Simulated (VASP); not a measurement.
# MnO2 (P-3m1) in VASP: further runs

One crystal, MnO2, is run at these levels: r2SCAN; tasks: single point.

Everything below comes from runs of VASP 6.6.1. Logs are shortened: lines on timing, memory, paths and dates and some standing lists are left out, and cuts for length are marked.

### 1 The structure

It takes space group P-3m1 (No. 164, trigonal). Conventional cell: a = 2.857 Å, b = 2.857 Å, c = 4.601 Å, α = 90.00°, β = 90.00°, γ = 120.00°. Around Mn (site symmetry -3m) lie 6 O at 1.90 Å. Around O (site symmetry 3m) lie 3 Mn at 1.90 Å.

Measurements of this composition are mostly on another form, of space group No. 136.

### 2 Single point, r2SCAN, collinear spin, ferromagnetic start

INCAR reads:

```
SYSTEM = MnO2
PREC = Accurate ; ENCUT = 460
EDIFF = 1E-6 ; ISMEAR = 0
SIGMA = 0.05 ; LREAL = .FALSE.
LASPH = .TRUE. ; NELM = 100
ALGO = Normal ; ISIF = 2
LWAVE = .FALSE. ; LCHARG = .FALSE.
ISPIN = 2 ; MAGMOM = 4 0 0
LORBIT = 11 ; LMAXMIX = 4
METAGGA = R2SCAN ; LMIXTAU = .TRUE.
ADDGRID = .FALSE.
```

KPOINTS reads:

```
Automatic mesh
0
G
  5 5 3
  0 0 0
```

POSCAR reads:

```
MnO2
1.0
    2.8565781804      0.0000000000      0.0000000000
   -1.4282890902      2.4738692722      0.0000000000
    0.0000000000      0.0000000000      4.6013740589
Mn O
1 2
Direct
    0.0000000000      0.0000000000      0.5000000000
    0.3333333333      0.6666666667      0.7062925700
    0.6666666667      0.3333333333      0.2937074300
```

Potentials or basis: VASP PAW PBE potentials, release 64 (Mn_pv, O).

On the command line:

```console
> cat potpaw_PBE.64/Mn_pv/POTCAR potpaw_PBE.64/O/POTCAR > POTCAR
> mpirun -np 1 vasp_std > vasp.out
```

OUTCAR:

```text
SYSTEM = MnO2
   PREC = Accurate
   ENCUT = 460
   EDIFF = 1E-6
   ISMEAR = 0
   LREAL = .FALSE.
   LASPH = .TRUE.
   NELM = 100
   ISIF = 2
   ISPIN = 2
   LORBIT = 11
   METAGGA = R2SCAN

 Found     12 irreducible k-points:

 Following reciprocal coordinates:
            Coordinates               Weight
  0.000000  0.000000  0.000000      1.000000
  0.200000  0.000000  0.000000      6.000000
  0.400000  0.000000  0.000000      6.000000
  0.200000  0.200000  0.000000      6.000000
  0.400000  0.200000  0.000000      6.000000
  0.000000  0.000000  0.333333      2.000000
   k-points           NKPTS =     12   k-points in BZ     NKDIM =     12   number of bands    NBANDS=     18
   number of dos      NEDOS =    301   number of ions     NIONS =      3
   total plane-waves  NPLWV =  12800
   dimension x,y,z NGX =    20 NGY =   20 NGZ =   32
   dimension x,y,z NGXF=    40 NGYF=   40 NGZF=   64
   ions per type =               1   2
   NGX,Y,Z   is equivalent  to a cutoff of  11.64, 11.64, 11.56 a.u.
   NGXF,Y,Z  is equivalent  to a cutoff of  23.28, 23.28, 23.12 a.u.
 SYSTEM =  MnO2
   PREC   = accura    normal or accurate (medium, high low for compatibility)
   ISTART =      0    job   : 0-new  1-cont  2-samecut
   ICHARG =      2    charge: 1-file 2-atom 10-const
   ISPIN  =      2    spin polarized calculation?
   LNONCOLLINEAR =      F non collinear calculations
   LSORBIT =      F    spin-orbit coupling
   LASPH  =      T    aspherical Exc in radial PAW
   ENCUT  =  460.0 eV  33.81 Ry    5.81 a.u.   5.00  5.00  8.05*2*pi/ulx,y,z
   NELM   =    100;   NELMIN=  2; NELMDL= -5     # of ELM steps
   EDIFF  = 0.1E-05   stopping-criterion for ELM
   LREAL  =      F    real-space projection
   EDIFFG = 0.1E-04   stopping-criterion for IOM
   NSW    =      0    number of steps for IOM
   IBRION =     -1    ionic relax: 0-MD 1-quasi-New 2-CG
   NFREE  =      0    steps in history (QN), initial steepest desc. (CG)
   ISIF   =      2    stress and relaxation
   ISYM   =      2    0-nonsym 1-usesym 2-fastsym
   POTIM  = 0.5000    time-step for ionic-motion
   TEBEG  =    0.0;   TEEND  =   0.0 temperature during run
   PSTRESS=    0.0 pullay stress
   NELECT =      25.0000    total number of electrons
   NUPDOWN=      -1.0000    fix difference up-down
   EMIN   =  10.00;   EMAX   =-10.00  energy-range for DOS
   EFERMI =   0.00;   METHOD = LEGACY
   ISMEAR =     0;   SIGMA  =   0.05  broadening in eV -4-tet -1-fermi 0-gaus
   EFERMI_NEDOS =   21; number of points for ismear=-14 and -15
   IALGO  =     38    algorithm
   IMIX   =      4    mixing-type and parameters
     AMIX     =   0.40;   BMIX     =  1.00
     AMIX_MAG =   1.60;   BMIX_MAG =  1.00
  volume/ion in A,a.u.               =      10.84        73.15
  Fermi-wavevector in a.u.,A,eV,Ry     =   1.499747  2.834111 30.602787  2.249241
  Thomas-Fermi vector in A             =   2.611337
   LORBIT       =     11    0 simple, 1 ext, 2 COOP (PROOUT), +10 PAW based schemes
   METAGGA = R2SCAN    functional components
   LHFCALC =     F    Hartree Fock is set to
   AEXX    =    0.0000 exact exchange contribution
   IVDW    =     0    specifies the selected vdW correction
   LEPSILON=     F    determine dielectric tensor
   LRPA    =     F    only Hartree local field effects (RPA)
 spin polarized calculation
 Gauss-broadening in eV      SIGMA  =   0.05
  energy-cutoff  :      460.00
  volume of cell :       32.52
 maximum number of plane-waves:       737
 NGX is ok and might be reduce to    20
   NGX =  9   NGY =  9   NGZ = 17

 number of electron      25.0000023 magnetization       3.0000195

 Free energy of the ion-electron system (eV)
  ---------------------------------------------------
  ext. energy  EPLUGINS =         0.00000000
  ---------------------------------------------------
  free energy    TOTEN  =       -32.53617145 eV

  energy without entropy =      -32.53617145  energy(sigma->0) =      -32.53617145

 E-fermi :   2.6668     XC(G=0): -11.5612

 val. band max:        2.4275907187   @ k =   0.0000   0.2000   0.3333
 cond. band min:       4.4169432194   @ k =   0.0000   0.0000   0.3333
 fundamental gap:      1.9893525007
 Fermi energy:         2.6668147348

 spin component 1

 k-point     1 :       0.0000    0.0000    0.0000
  band No.  band energies     occupation
      1     -49.7541      1.00000
      2     -49.7256      1.00000
      3     -49.7256      1.00000
      4     -17.7221      1.00000
      5     -15.4277      1.00000
      6      -3.7648      1.00000
[... 10 lines left out ...]
     17      10.6402      0.00000
     18      14.0199      0.00000
[... 88 lines left out ...]
      2     -49.7256      1.00000
      3     -49.7255      1.00000
      4     -17.6349      1.00000
      5     -15.5707      1.00000
      6      -3.3188      1.00000
[... 10 lines left out ...]
     17      11.8801      0.00000
     18      13.6986      0.00000

 [... further k-points ...]

 spin component 2

 k-point     1 :       0.0000    0.0000    0.0000
  band No.  band energies     occupation
      1     -45.6301      1.00000
      2     -45.6300      1.00000
      3     -45.4296      1.00000
      4     -17.6628      1.00000
      5     -15.3812      1.00000
      6      -2.6201      1.00000
[... 10 lines left out ...]
     17      11.1808      0.00000
     18      14.7005      0.00000
[... 88 lines left out ...]
      2     -45.6300      1.00000
      3     -45.4298      1.00000
      4     -17.5750      1.00000
      5     -15.5227      1.00000
      6      -2.2560      1.00000
[... 10 lines left out ...]
     17      12.4341      0.00000
     18      14.4084      0.00000

 [... further k-points ...]

------------------------ aborting loop because EDIFF is reached ----------------------------------------

  FORCE on cell =-STRESS in cart. coord.  units (eV):
  Direction    XX          YY          ZZ          XY          YZ          ZX
  --------------------------------------------------------------------------------------
  -------------------------------------------------------------------------------------
  Total       -0.1375879     -0.1375879     -0.1705274      0.0000000      0.0000000      0.0000000
  in kB       -6.7792297     -6.7792297     -8.4022237      0.0000000      0.0000000      0.0000000
  external PRESSURE =      -7.3202277 kB  Pullay stress =       0.0000000 kB

 VOLUME and BASIS-vectors are now :
 -----------------------------------------------------------------------------
  energy-cutoff  :      460.00
  volume of cell :       32.52
      direct lattice vectors                 reciprocal lattice vectors
     2.856578180  0.000000000  0.000000000     0.350069187  0.202112539  0.000000000
    -1.428289090  2.473869272  0.000000000     0.000000000  0.404225078  0.000000000
     0.000000000  0.000000000  4.601374059     0.000000000  0.000000000  0.217326387

 POSITION                                       TOTAL-FORCE (eV/Angst)
 -----------------------------------------------------------------------------------
      0.00000      0.00000      2.30069        -0.000000      0.000000      0.000000
     -0.00000      1.64925      3.24992        -0.000000      0.000000     -0.006221
      1.42829      0.82462      1.35146         0.000000      0.000000      0.006221
 -----------------------------------------------------------------------------------
    total drift:                                0.000000     -0.000000      0.000000

  FREE ENERGIE OF THE ION-ELECTRON SYSTEM (eV)
  ---------------------------------------------------
  free  energy   TOTEN  =       -32.5361714530 eV

  energy  without entropy=      -32.5361714530  energy(sigma->0) =      -32.53617145

 total charge

# of ion       s       p       d       tot
------------------------------------------
    1        0.382   6.468   4.862  11.712
    2        1.594   3.449   0.000   5.043
    3        1.594   3.449   0.000   5.043
--------------------------------------------------
tot          3.571  13.365   4.862  21.798

 magnetization (x)

# of ion       s       p       d       tot
------------------------------------------
    1        0.030   0.039   2.867   2.936
    2        0.004   0.002   0.000   0.006
    3        0.004   0.002   0.000   0.006
--------------------------------------------------
tot          0.038   0.043   2.867   2.948
```

Wall time 25 s (1 thread of Intel Xeon 6975P-C (Granite Rapids), shared host); peak memory 0.15 GiB.

The run converged, but some of its settings lie outside the range that counts as converged, so its numbers aren't taken as properties of the crystal.

What came out:

| Property | Result |
| --- | --- |
| Free energy | -32.5362 eV |
| Pressure | -0.7 GPa |
| Largest force | 0.006 eV/Å |
| Band gap on the k mesh | 1.99 eV, indirect (least direct gap 2.03 eV) |
| Net moment | 3.00 μB per cell |
| Site moments | Mn +2.94; O +0.01 μB |
| Valence electrons inside the program's atomic spheres | Mn 11.71; O 5.04 |

Caveat: the k mesh is coarse (spacing up to 0.51 Å⁻¹), so the values aren't converged; the cutoff is under 1.25 times the usual one of these potentials, so pressure, stress and relaxed cells hold a basis-set (Pulay) error; the PAW data sets were made with another functional, which shifts forces and pressure a little; an odd mesh through Γ misses points on the zone boundary, where band edges often lie; a cell with one magnetic atom can't hold antiferromagnetic order, which such compounds often take.

### 3 Single point, r2SCAN, collinear spin, ferromagnetic start

INCAR is that of step 2.

KPOINTS is that of step 2.

POSCAR reads:

```
MnO2
1.0
    2.8565781804      0.0000000000      0.0000000000
   -1.4282890902      2.4738692722      0.0000000000
    0.0000000000      0.0000000000      4.6013740589
Mn O
1 2
Direct
    0.0186700000     -0.0033200000      0.4886240000
    0.3165570000      0.6444560000      0.7182440000
    0.6490790000      0.3390650000      0.3129550000
```

Potentials or basis: VASP PAW PBE potentials, release 64 (Mn_pv, O).

On the command line:

```console
> cat potpaw_PBE.64/Mn_pv/POTCAR potpaw_PBE.64/O/POTCAR > POTCAR
> mpirun -np 1 vasp_std > vasp.out
```

It took 62 s on 1 thread of Intel Xeon 6975P-C (Granite Rapids), shared host; peak memory 0.17 GiB.

These settings aren't checked as converged: the numbers below hold their error.

Results:

| Quantity | Value |
| --- | --- |
| Free energy | -32.1911 eV |
| Pressure | 5.3 GPa |
| Largest force | 4.175 eV/Å |
| Band gap on the k mesh | 1.88 eV, indirect (least direct gap 1.97 eV) |
| Net moment | 3.00 μB per cell |
| Site moments | Mn +2.90; O -0.02, +0.06 μB |
| Valence electrons inside the program's atomic spheres | Mn 11.79; O 5.00, 5.11 |

Caveat: the k mesh is coarse (spacing up to 0.51 Å⁻¹), so the values aren't converged; the cutoff is under 1.25 times the usual one of these potentials, so pressure, stress and relaxed cells hold a basis-set (Pulay) error; the PAW data sets were made with another functional, which shifts forces and pressure a little; an odd mesh through Γ misses points on the zone boundary, where band edges often lie; a cell with one magnetic atom can't hold antiferromagnetic order, which such compounds often take.

### 4 Single point, r2SCAN, collinear spin, ferromagnetic start

Edit INCAR of step 3 so:

```diff
@@ -1,3 +1,3 @@
 SYSTEM = MnO2
-PREC = Accurate ; ENCUT = 460
+PREC = Accurate ; ENCUT = 220
 EDIFF = 1E-6 ; ISMEAR = 0
```

KPOINTS reads:

```
Automatic mesh
0
G
  8 8 4
  0 0 0
```

POSCAR reads:

```
MnO2
1.0
    2.8565781804      0.0000000000      0.0000000000
   -1.4282890902      2.4738692722      0.0000000000
    0.0000000000      0.0000000000      4.6013740589
Mn O
1 2
Direct
    0.0000000000      0.0000000000      0.5000000000
    0.3333333333      0.6666666667      0.7062925700
    0.6666666667      0.3333333333      0.2937074300
```

On the command line:

```console
> cat potpaw_PBE.64/Mn_pv/POTCAR potpaw_PBE.64/O/POTCAR > POTCAR
> mpirun -np 1 vasp_std > vasp.out
```

Wall time 23 s (1 thread of Intel Xeon 6975P-C (Granite Rapids), shared host); peak memory 0.12 GiB.

The run converged, but a check on its numbers failed (symmetry, net force, bounds or a known fault of this set-up), so they aren't taken as properties of the crystal.

Caveat: the cutoff lies under the usual one of these potentials, so the numbers hold a large basis-set error; the pressure on the cell as given is tens of GPa; the PAW data sets were made with another functional, which shifts forces and pressure a little; a cell with one magnetic atom can't hold antiferromagnetic order, which such compounds often take.

(Part 1 of 3 ends here.)
